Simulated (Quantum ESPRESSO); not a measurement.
# CSO in Quantum ESPRESSO: the effect of functional

The system is CSO.

```
CELL_PARAMETERS angstrom
3.29399 1.90179 2.02352
-3.29399 1.90179 2.02352
0.00000 -3.80357 2.02352
ATOMIC_POSITIONS crystal
S 0.54100 0.54100 0.54100
O 0.99149 0.99149 0.99149
C 0.79770 0.79770 0.79770
```

The cell comes from a database or a generator and needn't be the stable form of this composition.

Alike in all runs:

* Program: Quantum ESPRESSO 7.5
* Task: phonons
* Cutoff: 1143 eV
* Density cutoff: 4572 eV
* k mesh: 4 × 4 × 4, shifted
* Occupations: fermi-dirac, width 0.05 eV
* Spin: no spin polarisation

Each run relaxes the cell or the atoms first.

One run gave: relaxed volume 24.00 Å³/atom; dielectric constant 2.28 mean; highest phonon frequency 2035 cm⁻¹. Which functional did it use?
A. AM05
B. WC
C. PBEsol
D. BLYP
E. vdW-DF-cx

C.

```tsv
functional	potentials or basis	relaxed volume (Å³/atom)	dielectric constant (mean)	highest phonon frequency (cm⁻¹)
LDA	PseudoDojo 0.4.1 SR LDA standard	18.01	2.97	2031
PBEsol	PseudoDojo 0.4.1 SR PBEsol standard	24.00	2.28	2035
AM05	PseudoDojo 0.4.1 SR PBE standard	30.59	1.92	2052
BLYP	PseudoDojo 0.4.1 SR PBE standard	30.73	1.94	1971
WC	PseudoDojo 0.4.1 SR PBE standard	28.60	2.00	2037
vdW-DF-cx	PseudoDojo 0.4.1 SR PBE standard	23.46	2.31	2010
```

Caveats: the potentials were made for another functional, which shifts forces and pressure (some runs); the volume moved by over 15 % at a fixed basis, so the end points are rough (some runs).

Wall times: LDA phonon run, 77 s; PBEsol phonon run, 85 s; WC phonon run, 90 s; AM05 phonon run, 1.7 min; BLYP phonon run, 1.8 min; vdW-DF-cx phonon run, 3.7 min. They ran on 4 MPI ranks of AMD EPYC 9R45 (Zen 5). This isn't a like-for-like benchmark. The hosts were shared with other jobs.
